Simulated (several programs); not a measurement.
# What each method gives for CaO2 (I4/mmm)

A 3-atom cell of CaO2 (I4/mmm) from a materials database, relaxed with r2SCAN in the unnamed code, was computed with several methods. Space group I4/mmm (No. 139), tetragonal; a = 3.268 Å, c = 6.734 Å in the conventional setting, 11.99 Å³ an atom. Ca is surrounded by 10 O at 2.43–2.62 Å; O is surrounded by 1 O at 1.49 Å and 5 Ca at 2.43–2.62 Å. The values are computed, spin-unpolarised, and not measurements.

```cif
data_structure
_symmetry_space_group_name_H-M 'I4/mmm'
_symmetry_Int_Tables_number 139
_cell_length_a 3.2685
_cell_length_b 3.2685
_cell_length_c 6.7338
_cell_angle_alpha 90.000
_cell_angle_beta 90.000
_cell_angle_gamma 90.000
_cell_volume 71.94
loop_
_atom_site_label
_atom_site_type_symbol
_atom_site_symmetry_multiplicity
_atom_site_Wyckoff_symbol
_atom_site_fract_x
_atom_site_fract_y
_atom_site_fract_z
_atom_site_occupancy
Ca1 Ca 2 b 0.50000 0.50000 0.00000 1
O1 O 4 e 0.50000 0.50000 0.38899 1
```

Gaps and times are for a single point on this cell; volume and bulk modulus come from each method's own relaxation or energy curve at fixed shape, which is too stiff where a cell has free coordinates or axes. Times are rough, from shared hosts (Arm Neoverse V1; Arm Neoverse V2), and each method has its own mesh and cell size. A dagger marks a closed or tiny gap in a crystal that DFT finds insulating: a failure of the method or a wrong SCF state. A double dagger marks a value from a curve with shape and coordinates held. A star marks a curve whose lowest point is an end point. PM6 (MOPAC), PM7 (MOPAC), GFN1-xTB (tblite), GFN2-xTB (tblite) treat a cluster of cells at its zone centre, which samples few k points: where these miss a band edge, the gap comes out too large for that reason alone. Gaps from k meshes are read at a limited set of points (mesh, symmetry points, PBE's band edges), so each method's own least gap may be somewhat smaller. xTB and the PM methods were fitted mostly to molecules, and can miss a solid's gap by electronvolts. Minimal bases can be far off for gaps. Times of the plane-wave ladder aren't listed, since it ran on unlike processors and cards. G0W0 is at finite bands, cutoff and mesh. d marks a direct gap, i an indirect one (no mark: not told apart), a dash a value that wasn't computed or didn't pass its checks.

```tsv
method	kind	gap (eV)	own volume (Å³/atom)	bulk modulus (GPa)	atoms computed	processor time
PBEsol	semilocal	–	11.87	–	3	–
light PBE (260 eV and a coarse mesh)	light plane-wave	3.01 i	–	–	3	0.75 s
LDA	semilocal	2.81 i	11.17	–	3	–
PBE	semilocal	3.01 i	12.79	98‡	3	–
PM6 (MOPAC)	semi-empirical	7.06	–	–	cluster	–
PM7 (MOPAC)	semi-empirical	0.00†	–	–	cluster	–
GFN1-xTB (tblite)	tight binding	0.00†	10.87*‡	122*‡	cluster	–
r2SCAN	semilocal	3.62 i	11.99	115‡	3	–
PBE/SZV (CP2K)	small basis	2.09 i	–	–	3	–
GFN2-xTB (tblite)	tight binding	0.00†	–	–	cluster	–
PBE/DZVP (CP2K)	small basis	2.98 i	12.63‡	99‡	3	–
LC-ωPBE	hybrid	10.79 i	–	–	3	–
HSE06	hybrid	5.04 i	12.24	–	3	–
PBE0	hybrid	5.81 i	–	–	3	–
DDH-PBE0	hybrid	6.26 i	–	–	3	–
r2SCAN0	hybrid	6.18 i	–	–	3	–
G0W0@PBE (220 eV screening cutoff)	many-body	5.76	–	–	3	–
```

Against HSE06 (5.04 eV) and with closed or daggered gaps left aside, the nearest gap at the points sampled is that of G0W0@PBE (220 eV screening cutoff) (+0.72 eV) and the farthest that of LC-ωPBE (+5.75 eV). HSE06 is only a yardstick of convenience: for gaps this wide it usually falls short of measured ones, so a larger value can be the better one.

Volumes against r2SCAN's: PBEsol -1.0 %, LDA -6.9 %, PBE +6.7 %, HSE06 +2.1 %.

Runs without a result: PBE/single zeta (GPAW) (single point).
